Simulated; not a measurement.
The system is PbF2 (Fluorocronite).

```
Pb F
1.0
     0.00000    2.96366    2.96366
     2.96366    0.00000    2.96366
     2.96366    2.96366    0.00000
Pb F
1 2
Direct
  0.00000 0.00000 0.00000
  0.75000 0.75000 0.75000
  0.25000 0.25000 0.25000
```

Base run:

| Property | Result |
| --- | --- |
| Program | unnamed code |
| Functional | r2SCAN |
| Potentials or basis | all-electron LAPW, scalar-relativistic |
| Cutoff | 241 eV (chosen from the basis error) |
| Basis error allowed | 0.002 eV/atom |
| k mesh | 8 × 8 × 8 |
| Occupations | fermi-dirac, width 0.05 eV |
| Spin | no spin polarisation |

Its results: band gap on the k mesh 4.93 eV, indirect (least direct gap 5.08 eV); pressure -0.3 GPa.

Problem. The run is repeated on the same cell with these changes: functional from r2SCAN to PBEsol. What comes out?

Solution. Band gap on the k mesh 4.30 eV, indirect (least direct gap 4.45 eV); pressure -1.1 GPa.

r2SCAN gives the wider gap, since meta-GGAs in the generalised Kohn-Sham scheme recover part of the derivative discontinuity.

Caveats: spin-orbit coupling is left out, which as a rule narrows the gap of such compounds by several tenths of an eV.

Wall times with 3 atoms in the input: PBEsol band structure, 8.1 s; r2SCAN band structure, 8.6 s. They ran on 2 threads of Intel Xeon Platinum 8488C (Sapphire Rapids). Each time covers all that its run computed. The hosts were shared with other jobs. The program was a development build.
